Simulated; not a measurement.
The system is Ti3In.

```
In Ti
1.0
    -2.04427    2.04427    4.36737
     2.04427   -2.04427    4.36737
     2.04427    2.04427   -4.36737
In Ti
1 3
Direct
  0.00000 0.00000 0.00000
  0.50000 0.50000 0.00000
  0.25000 0.75000 0.50000
  0.75000 0.25000 0.50000
```

The cell comes from a database or a generator and needn't be the stable form of this composition.

Base run:

| Item | Value |
| --- | --- |
| Program | unnamed code |
| Functional | PBEsol |
| Potentials or basis | all-electron LAPW, scalar-relativistic |
| Cutoff | 211 eV |
| Density cutoff | 843 eV |
| Basis error allowed | 0.002 eV/atom |
| k mesh | 9 × 9 × 9 |
| Occupations | fermi-dirac, width 0.05 eV |
| Spin | no spin polarisation |

Its results: pressure -4.8 GPa.

Problem. The run is repeated on the same cell with these changes: functional from PBEsol to LDA. What comes out?

Solution. Pressure -8.6 GPa.

LDA binds more tightly than PBEsol, so the same cell stands under less pressure.

Not every run made on this cell is shown here.

Wall-clock times with 4 atoms in the input: PBEsol band structure, 39 s; LDA band structure, 40 s. They ran on 2 threads of Arm Neoverse V1. The times give a sense of scale, and aren't a controlled comparison. The hosts were shared, so the times are rough. The program was a development build.
